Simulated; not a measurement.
## AlAs: what 8 defects on Al sites do to their neighbours

Host: AlAs (zinc blende type, F-43m), a cell from the COD. Each run holds one defect in a supercell and relaxes the ions at the host's lattice; DFT with the program (plane waves and PAW, scalar-relativistic, PBE). Charged cells have a uniform background.

| defect | cell charge | atoms in the cell | neighbours in the host (Å) | after relaxing (Å) | change (%) | gap on the mesh (eV) | absolute moment (μB) |
| --- | --- | --- | --- | --- | --- | --- | --- |
| Mg for Al | -1 | 54 | 4 As at 2.45 | 2.52 | +2.9 | 1.4 | run without spin |
| Ti for Al | +1 | 54 | 4 As at 2.45 | 2.47 | +0.7 | 0.9 | run without spin |
| Fe for Al | -1 | 54 | 4 As at 2.45 | 2.40 | -1.9 | none | 4.1 |
| Ga for Al | 0 | 54 | 4 As at 2.45 | 2.46 | +0.3 | 1.5 | run without spin |
| Zr for Al | 0 | 54 | 4 As at 2.45 | 2.59 | +5.6 | none | 0.4 |
| Zr for Al | +1 | 54 | 4 As at 2.45 | 2.58 | +5.3 | 1.2 | run without spin |
| In for Al | 0 | 54 | 4 As at 2.45 | 2.59 | +5.6 | 1.4 | run without spin |
| Ba for Al | -1 | 54 | 4 As at 2.45 | ? | ? | ? | run without spin |

Task: Estimate the withheld values for Ba for Al (-1).

Result: after relaxing (Å): 2.92; change (%): +18.9; gap on the mesh (eV): 0.7. The neighbours move outwards for Mg for Al (-1), Zr for Al (0), Zr for Al (+1), In for Al and Ba for Al (-1). They move inwards for Fe for Al (-1). The widest shell is that of Ba for Al (-1) (+18.9 %), the tightest that of Fe for Al (-1) (-1.9 %). Over the substituted atoms the rank correlation of the mean distance with the covalent radius of the new atom is 0.78; the charge of the cells differs too.

A straight line through the other 7 rows, mean distance = 2.176 + 0.227 × covalent radius (rms miss 0.05 Å), gives 2.66 Å for covalent radius = 2.15, outside the range of the rows; the run gives 2.92 Å, 0.25 Å above it.

The perfect cells hold 54 atoms, so the defects feel their images. No gap above 0.1 eV remains in the cells of Fe for Al (-1) and Zr for Al (0), so the state there may be spread over the cell or only partly filled; the count of electrons, a small gap of the host in PBE or the small cell can cause that. The open d or f shell of Fe is treated in PBE without a Hubbard term. The atoms started on their sites, so minima off the site may be missed. Runs in which the defect rebuilt its surroundings (a neighbour moved by more than 0.75 Å, or the shell split) are left out, so the table shows the tamer cases.

Time and hardware: 8 timed runs behind this (inputs of 54 atoms) took 63 s to 6.3 min of wall time each (median 2.1 min), on 4 threads of various Arm Neoverse and Intel Xeon processors. Launch command of the longest: `dft run input.yaml --threads 4 --pin off --max-ram 10240MiB --backend cpu --events-out ev --progress --plain --runs-dir out`. The machines were shared with other jobs. The program was a development build.
